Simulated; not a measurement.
## Random displacements in SiGe

All numbers below come from DFT r2SCAN, scalar-relativistic, plane waves, PAW. The runs took a 500 eV cutoff, a Γ-centred 12×12×4 mesh and Gaussian smearing (0.05 eV). No spin polarisation. Energies are free energies at this smearing, counted from the undisturbed cell; pressure is positive in compression.

Zero of the scan (as given, not relaxed at this level, and it needn't be the usual structure):

```
Si Ge
1.0
     3.90445    0.00000    0.00000
    -1.95223    3.38135    0.00000
     0.00000    0.00000    6.45078
Si Ge
2 2
Direct
  0.66667 0.33333 0.87461
  0.33333 0.66667 0.37461
  0.66667 0.33333 0.50039
  0.33333 0.66667 0.00039
```

The atoms are displaced (Å, in the unstrained cell):

| atom | ux | uy | uz |
| --- | --- | --- | --- |
| Si1 | -0.369 | 0.566 | -0.001 |
| Si2 | 0.002 | 0.101 | -0.043 |
| Ge3 | 0.024 | -0.422 | 0.306 |
| Ge4 | 0.342 | -0.245 | -0.262 |

Strain (Voigt, engineering shear): (0.0029, 0.0123, 0.0098, 0.0099, -0.0092, 0.0241).

(1) What are the energy change, the stress and the forces?

## Answers

(1) ΔE = 4983.4 meV/atom; stress (xx, yy, zz, yz, xz, xy; compression positive) (122.64, 14.37, 23.85, 20.85, -57.76, -32.66) GPa.
```tsv
atom	Fx (eV/Å)	Fy	Fz
Si1	57.33	-14.21	-25.65
Si2	0.05	-4.49	-1.57
Ge3	0.07	4.64	0.07
Ge4	-57.44	14.06	27.16
```

Cost: 1 run of about 3.7 core-minutes, on Intel Xeon Processor @ 2.50GHz (Skylake/Cascade Lake) (shared hosts).